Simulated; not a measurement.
A relaxation computed with an electronic-structure code, from input to last step.

```yaml
crystal:
  lattice:
    - [0.0, 5.6441828108, 4.0767651251]
    - [5.6441828108, 0.0, -4.0767651251]
    - [-5.6441828108, 0.0, -4.0767651251]
  atoms:
    - { symbol: Ti, position: [0.0023594426, 0.5014243886, 0.4972933892] }
    - { symbol: Ti, position: [0.5047367357, 0.2550875874, 0.2511672608] }
    - { symbol: Ti, position: [0.0046716719, 0.7460181932, 0.249790216] }
    - { symbol: Ti, position: [0.0009823948, 0.2453841563, 0.7490885035] }
    - { symbol: Ti, position: [0.4992160923, 0.0002068568, 0.5005782339] }
    - { symbol: Ti, position: [0.499534072, 0.5020663033, 0.0035887321] }
    - { symbol: Ti, position: [0.9942061403, 0.9947512715, 0.9920385531] }
    - { symbol: Ti, position: [0.50101397, 0.7493620649, 0.7485654621] }
    - { symbol: Al, position: [0.2491716725, 0.2493089756, 0.5025219274] }
    - { symbol: Al, position: [0.745355326, 0.996824746, 0.2472428939] }
    - { symbol: Al, position: [0.2519446856, 0.4984375752, 0.2504070043] }
    - { symbol: Al, position: [0.7511084726, 0.7499914415, 0.5034662378] }
    - { symbol: Al, position: [0.7520571651, 0.2533785974, 0.00392754] }
    - { symbol: Al, position: [0.7466583392, 0.4993150883, 0.7575439163] }
  symmetry: { detect: false }
basis:
  ecutwfc: 420
kpoints:
  mp_grid: { grid: [2, 2, 2], shift: [0.5, 0.5, 0.5] }
hamiltonian:
  xc: pbe
scf:
  occupations: { method: gaussian, width: 0.1 }
  lower_state_search: "off"
output:
  forces: true
  stress: true
  eigenvalues: true
relax:
  adjacent_minimum: "off"
  f_tol: 0.04
  max_steps: 50
  cell: { stress_tol: 0.3 }
```

```bash
dft run input.yaml --threads 4 --pin off --max-ram 9216MiB --backend cpu --events-out ev --progress --plain --runs-dir out
```

The calculation used DFT PBE, scalar-relativistic, plane waves, PAW.

Of 7 frames 7 are shown, positions in Å and forces in eV/Å; the SCF threshold varies from step to step. Steps run on the plane waves of an earlier cell, with a Pulay correction in the pressure. The basis is chosen afresh for the last frame, the zero of the energies, and can be on the way; energy and pressure step there, also at an unchanged geometry.

```xyz
14
Lattice="0.0000 5.6442 4.0768 5.6442 0.0000 -4.0768 -5.6442 0.0000 -4.0768" Properties=species:S:1:pos:R:3:forces:R:3 pbc="T T T" step=1 free_energy_over_end_meV_per_atom=25.64 pressure_GPa=-2.99
Ti    0.0233    0.0133   -4.0619   -0.2890   -0.0960   -0.2220
Ti    0.0221    2.8488   -0.0062   -0.2170   -0.0590    0.0360
Ti    2.8008    0.0264   -4.0406    0.1690   -0.1800   -0.3200
Ti   -2.8430    0.0055   -4.0502    0.1070   -0.1820   -0.1770
Ti   -2.8242    2.8177   -0.0064   -0.0430    0.1570    0.0640
Ti    2.8135    2.8195   -0.0250    0.0160    0.0750    0.0750
Ti    0.0153    5.6115   -4.0465   -0.2020    0.1870   -0.1060
Ti    0.0045    2.8278   -4.0642    0.0030   -0.0330   -0.1570
Al   -1.4292    1.4064   -2.0492    0.1180   -0.0110    0.1590
Al    4.2308    4.2069   -2.0331   -0.0580    0.1410   -0.0420
Al    1.3999    1.4220   -2.0257   -0.0110   -0.0610   -0.0150
Al    1.3914    4.2394   -2.0480    0.2020    0.0150    0.1330
Al    1.4079    4.2447    2.0170    0.0350   -0.0730    0.2030
Al   -1.4575    4.2143   -2.0800    0.1700    0.1200    0.3700
14
Lattice="-0.0009 5.5681 3.8744 5.5954 0.0065 -3.8847 -5.5862 -0.0008 -3.8719" Properties=species:S:1:pos:R:3:forces:R:3 pbc="T T T" step=2 free_energy_over_end_meV_per_atom=18.05 pressure_GPa=3.65
Ti   -0.0290    0.0052   -3.9544    0.3230    0.2490    0.1030
Ti   -0.0182    2.7741    0.0484    0.1880   -0.0500    0.2110
Ti    2.7958   -0.0070   -3.9234   -0.1320    0.2430    0.3790
Ti   -2.7989   -0.0071   -3.8890   -0.0490    0.3180    0.2160
Ti   -2.8097    2.7817    0.0182    0.1220   -0.2210   -0.1340
Ti    2.7925    2.7795    0.0109    0.0390   -0.1020   -0.0730
Ti   -0.0135    5.5984   -3.8365    0.1680   -0.0680    0.2970
Ti    0.0023    2.7877   -3.9284   -0.0750   -0.0290   -0.0810
Al   -1.3767    1.4023   -1.9236    0.0280   -0.0220   -0.2030
Al    4.1887    4.2015   -1.9536    0.0280   -0.0310    0.0710
Al    1.3895    1.3814   -1.9501   -0.1740    0.0380    0.0310
Al    1.4218    4.1773   -1.9325   -0.1990   -0.1380   -0.1180
Al    1.4028    4.1785    1.9463   -0.0460    0.1160   -0.1660
Al   -1.3883    4.1976   -1.8959   -0.2220   -0.3040   -0.5330
14
Lattice="0.0004 5.7480 3.7299 5.6976 0.0009 -3.7305 -5.6957 -0.0019 -3.7279" Properties=species:S:1:pos:R:3:forces:R:3 pbc="T T T" step=3 free_energy_over_end_meV_per_atom=2.49 pressure_GPa=1.29
Ti   -0.0130    0.0304   -3.8921    0.0840    0.1350    0.1270
Ti   -0.0110    2.8397    0.1537    0.0530   -0.0330   -0.0040
Ti    2.8411    0.0269   -3.7370   -0.0380    0.0190    0.0880
Ti   -2.8484    0.0285   -3.7414   -0.0110    0.0360    0.0730
Ti   -2.8545    2.8415    0.0088    0.0310   -0.0090   -0.0320
Ti    2.8430    2.8424    0.0022    0.0100    0.0210   -0.0110
Ti   -0.0081    5.7918   -3.5714    0.0410   -0.0120   -0.0020
Ti   -0.0053    2.8453   -3.8790   -0.0230   -0.0690    0.0640
Al   -1.3522    1.4373   -1.8584   -0.0520    0.0020   -0.0640
Al    4.2592    4.3945   -1.8646    0.0060   -0.0490    0.0060
Al    1.3398    1.4339   -1.8667    0.0250    0.0100    0.0050
Al    1.4370    4.2398   -1.8610   -0.0480   -0.0020   -0.0400
Al    1.4289    4.3811    1.8717   -0.0110    0.0240   -0.0640
Al   -1.4334    4.2410   -1.8503   -0.0670   -0.0730   -0.1450
14
Lattice="0.0002 5.8843 3.6795 5.6768 -0.0002 -3.6789 -5.6762 -0.0013 -3.6780" Properties=species:S:1:pos:R:3:forces:R:3 pbc="T T T" step=4 free_energy_over_end_meV_per_atom=0.75 pressure_GPa=0.27
Ti   -0.0097    0.0561   -3.8497    0.0390   -0.0600    0.1110
Ti   -0.0085    2.8827    0.1708    0.0240    0.1200   -0.0560
Ti    2.8298    0.0398   -3.6817   -0.0130   -0.0130    0.0380
Ti   -2.8392    0.0405   -3.6865   -0.0150   -0.0040    0.0350
Ti   -2.8434    2.9005    0.0059    0.0060    0.0170   -0.0090
Ti    2.8323    2.9009    0.0002    0.0090    0.0300    0.0030
Ti   -0.0075    5.9466   -3.5078    0.0180   -0.1380   -0.0490
Ti   -0.0061    2.8882   -3.8424   -0.0110    0.0850    0.0750
Al   -1.3524    1.4723   -1.8357    0.0300   -0.0050   -0.0300
Al    4.2477    4.5011   -1.8376   -0.0100   -0.0230    0.0020
Al    1.3380    1.4702   -1.8390   -0.0390    0.0030   -0.0010
Al    1.4209    4.3319   -1.8363   -0.0050    0.0030   -0.0220
Al    1.4185    4.4944    1.8440    0.0070    0.0100   -0.0300
Al   -1.4269    4.3309   -1.8314   -0.0410   -0.0260   -0.0680
14
Lattice="0.0002 5.8575 3.7296 5.6746 -0.0009 -3.7281 -5.6745 -0.0013 -3.7280" Properties=species:S:1:pos:R:3:forces:R:3 pbc="T T T" step=5 free_energy_over_end_meV_per_atom=0.04 pressure_GPa=-0.15
Ti   -0.0053    0.0393   -3.8601   -0.0150   -0.0160   -0.0450
Ti   -0.0045    2.8942    0.1365   -0.0090   -0.0200    0.0260
Ti    2.8278    0.0342   -3.7278    0.0200   -0.0360   -0.0030
Ti   -2.8412    0.0339   -3.7305   -0.0010   -0.0330    0.0110
Ti   -2.8428    2.8956    0.0037   -0.0030    0.0300    0.0010
Ti    2.8311    2.8969    0.0002    0.0010    0.0240    0.0040
Ti   -0.0062    5.8893   -3.5911   -0.0090    0.0270    0.0180
Ti   -0.0062    2.8929   -3.8579    0.0020   -0.0010   -0.0350
Al   -1.3611    1.4646   -1.8621    0.0210   -0.0010    0.0060
Al    4.2416    4.4583   -1.8626   -0.0130    0.0210    0.0050
Al    1.3470    1.4653   -1.8616   -0.0210   -0.0010    0.0020
Al    1.4210    4.3284   -1.8619    0.0130   -0.0110   -0.0010
Al    1.4213    4.4615    1.8662    0.0070   -0.0060    0.0050
Al   -1.4353    4.3227   -1.8617    0.0070    0.0220    0.0040
14
Lattice="0.0006 5.8620 3.7274 5.6606 0.0002 -3.7268 -5.6606 -0.0011 -3.7268" Properties=species:S:1:pos:R:3:forces:R:3 pbc="T T T" step=6 free_energy_over_end_meV_per_atom=-0.06 pressure_GPa=0.00
Ti   -0.0066    0.0397   -3.8687    0.0010   -0.0040    0.0000
Ti   -0.0059    2.8933    0.1449    0.0010    0.0020   -0.0020
Ti    2.8228    0.0327   -3.7268    0.0010   -0.0010    0.0030
Ti   -2.8361    0.0324   -3.7262   -0.0030   -0.0020    0.0010
Ti   -2.8357    2.8996    0.0022    0.0000    0.0020   -0.0010
Ti    2.8248    2.9004    0.0011   -0.0010    0.0020    0.0010
Ti   -0.0059    5.9000   -3.5825    0.0010    0.0000    0.0000
Ti   -0.0059    2.8939   -3.8672    0.0000    0.0010   -0.0010
Al   -1.3527    1.4659   -1.8617   -0.0130    0.0040   -0.0020
Al    4.2310    4.4695   -1.8619    0.0010   -0.0100    0.0000
Al    1.3403    1.4668   -1.8618    0.0130   -0.0040   -0.0010
Al    1.4181    4.3257   -1.8619   -0.0010    0.0100    0.0010
Al    1.4184    4.4685    1.8650   -0.0010   -0.0030    0.0000
Al   -1.4302    4.3261   -1.8617    0.0010    0.0030    0.0000
14
Lattice="0.0006 5.8620 3.7274 5.6606 0.0002 -3.7268 -5.6606 -0.0011 -3.7268" Properties=species:S:1:pos:R:3:forces:R:3 pbc="T T T" step=7 free_energy_over_end_meV_per_atom=0.00 pressure_GPa=0.01
Ti   -0.0066    0.0397   -3.8687    0.0010   -0.0040    0.0010
Ti   -0.0059    2.8933    0.1449    0.0010    0.0020   -0.0020
Ti    2.8228    0.0327   -3.7268    0.0010   -0.0010    0.0030
Ti   -2.8361    0.0324   -3.7262   -0.0030   -0.0020    0.0010
Ti   -2.8357    2.8996    0.0022    0.0000    0.0020   -0.0010
Ti    2.8248    2.9004    0.0011   -0.0010    0.0020    0.0010
Ti   -0.0059    5.9000   -3.5825    0.0010    0.0000   -0.0010
Ti   -0.0059    2.8939   -3.8672    0.0000    0.0010   -0.0010
Al   -1.3527    1.4659   -1.8617   -0.0130    0.0040   -0.0020
Al    4.2310    4.4695   -1.8619    0.0010   -0.0100    0.0000
Al    1.3403    1.4668   -1.8618    0.0130   -0.0040   -0.0010
Al    1.4181    4.3257   -1.8619   -0.0010    0.0090    0.0010
Al    1.4184    4.4685    1.8650    0.0000   -0.0030    0.0000
Al   -1.4302    4.3261   -1.8617    0.0010    0.0030    0.0000
```

The run took 22 s on 4 threads of Arm Neoverse V2 (shared host), peak memory 0.66 GiB.

The k mesh is coarse.